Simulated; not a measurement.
A relaxation computed with an electronic-structure code, from input to last step.

```yaml
crystal:
  lattice:
    - [2.8644554895, 0.0, 0.0]
    - [0.0, 7.6957585413, 0.0]
    - [0.0, 0.0, 3.0093978315]
  atoms:
    - { symbol: Cr, position: [0.5, 0.6455845964, 0.75] }
    - { symbol: Cr, position: [0.0, 0.8544154036, 0.25] }
    - { symbol: Cr, position: [0.0, 0.1455845964, 0.75] }
    - { symbol: Cr, position: [0.5, 0.3544154036, 0.25] }
    - { symbol: B, position: [0.5, 0.9351627128, 0.75] }
    - { symbol: B, position: [0.0, 0.5648372872, 0.25] }
    - { symbol: B, position: [0.0, 0.4351627128, 0.75] }
    - { symbol: B, position: [0.5, 0.0648372872, 0.25] }
basis:
  ecutwfc: 420
kpoints:
  mp_grid: { grid: [12, 6, 12] }
hamiltonian:
  xc: pbesol
scf:
  occupations: { method: gaussian, width: 0.1 }
output:
  forces: true
  stress: true
  eigenvalues: true
relax:
  adjacent_minimum: "off"
  f_tol: 0.008
  max_steps: 40
  cell: { stress_tol: 0.015, fix: [c, angles] }
```

```bash
dft run input.yaml --threads 1 --pin off --max-ram 2560MiB --backend cpu --events-out ev --progress --plain --runs-dir out
```

Level of theory: DFT PBEsol, scalar-relativistic, plane waves, PAW.

Of 6 frames 5 are shown, positions in Å and forces in eV/Å; the SCF threshold varies from step to step. Steps run on the plane waves of an earlier cell, with a Pulay correction in the pressure. The basis is chosen afresh for the last frame, the zero of the energies, and at times for earlier ones too; energy and pressure can step there, also at an unchanged geometry. Where two frames share a geometry here, they differ by under 2 meV/atom and 0.3 GPa.

```xyz
8
Lattice="2.8645 0.0000 0.0000 0.0000 7.6958 0.0000 0.0000 0.0000 3.0094" Properties=species:S:1:pos:R:3:forces:R:3 pbc="T T T" step=1 free_energy_over_end_meV_per_atom=0.22 pressure_GPa=-5.71
Cr    1.4322    4.9683    2.2570    0.0000    0.0241    0.0000
Cr    0.0000    6.5754    0.7523    0.0000   -0.0241    0.0000
Cr    0.0000    1.1204    2.2570    0.0000    0.0241    0.0000
Cr    1.4322    2.7275    0.7523    0.0000   -0.0241    0.0000
B     1.4322    7.1968    2.2570    0.0000    0.0158    0.0000
B     0.0000    4.3469    0.7523    0.0000   -0.0158    0.0000
B     0.0000    3.3489    2.2570    0.0000    0.0158    0.0000
B     1.4322    0.4990    0.7523    0.0000   -0.0158    0.0000
8
Lattice="2.8617 0.0000 0.0000 0.0000 7.7154 0.0000 0.0000 0.0000 3.0094" Properties=species:S:1:pos:R:3:forces:R:3 pbc="T T T" step=2 free_energy_over_end_meV_per_atom=0.04 pressure_GPa=-6.26
Cr    1.4308    4.9817    2.2570    0.0000    0.0167    0.0000
Cr    0.0000    6.5914    0.7523    0.0000   -0.0167    0.0000
Cr    0.0000    1.1240    2.2570    0.0000    0.0167    0.0000
Cr    1.4308    2.7337    0.7523    0.0000   -0.0167    0.0000
B     1.4308    7.2161    2.2570    0.0000    0.0103    0.0000
B     0.0000    4.3570    0.7523    0.0000   -0.0103    0.0000
B     0.0000    3.3584    2.2570    0.0000    0.0103    0.0000
B     1.4308    0.4993    0.7523    0.0000   -0.0103    0.0000
8
Lattice="2.8611 0.0000 0.0000 0.0000 7.7238 0.0000 0.0000 0.0000 3.0094" Properties=species:S:1:pos:R:3:forces:R:3 pbc="T T T" step=3 free_energy_over_end_meV_per_atom=0.02 pressure_GPa=-6.56
Cr    1.4306    4.9879    2.2570    0.0000    0.0018    0.0000
Cr    0.0000    6.5978    0.7523    0.0000   -0.0018    0.0000
Cr    0.0000    1.1260    2.2570    0.0000    0.0018    0.0000
Cr    1.4306    2.7359    0.7523    0.0000   -0.0018    0.0000
B     1.4306    7.2247    2.2570    0.0000    0.0058    0.0000
B     0.0000    4.3611    0.7523    0.0000   -0.0058    0.0000
B     0.0000    3.3627    2.2570    0.0000    0.0058    0.0000
B     1.4306    0.4992    0.7523    0.0000   -0.0058    0.0000
8
Lattice="2.8611 0.0000 0.0000 0.0000 7.7239 0.0000 0.0000 0.0000 3.0094" Properties=species:S:1:pos:R:3:forces:R:3 pbc="T T T" step=4 free_energy_over_end_meV_per_atom=0.02 pressure_GPa=-6.56
Cr    1.4305    4.9881    2.2570    0.0000   -0.0003    0.0000
Cr    0.0000    6.5978    0.7523    0.0000    0.0003    0.0000
Cr    0.0000    1.1261    2.2570    0.0000   -0.0003    0.0000
Cr    1.4305    2.7358    0.7523    0.0000    0.0003    0.0000
B     1.4305    7.2249    2.2570    0.0000    0.0035    0.0000
B     0.0000    4.3610    0.7523    0.0000   -0.0035    0.0000
B     0.0000    3.3630    2.2570    0.0000    0.0035    0.0000
B     1.4305    0.4990    0.7523    0.0000   -0.0035    0.0000
8
Lattice="2.8611 0.0000 0.0000 0.0000 7.7238 0.0000 0.0000 0.0000 3.0094" Properties=species:S:1:pos:R:3:forces:R:3 pbc="T T T" step=6 free_energy_over_end_meV_per_atom=0.00 pressure_GPa=-6.55
Cr    1.4305    4.9880    2.2570    0.0000    0.0001    0.0000
Cr    0.0000    6.5976    0.7523    0.0000   -0.0001    0.0000
Cr    0.0000    1.1261    2.2570    0.0000    0.0001    0.0000
Cr    1.4305    2.7358    0.7523    0.0000   -0.0001    0.0000
B     1.4305    7.2250    2.2570    0.0000    0.0000    0.0000
B     0.0000    4.3607    0.7523    0.0000    0.0000    0.0000
B     0.0000    3.3631    2.2570    0.0000    0.0000    0.0000
B     1.4305    0.4988    0.7523    0.0000    0.0000    0.0000
```

It took 3.6 min on 1 thread of Arm Neoverse V1, on a shared host, peak memory 0.66 GiB.

Spin polarisation was left out, and a magnetic state may lie lower.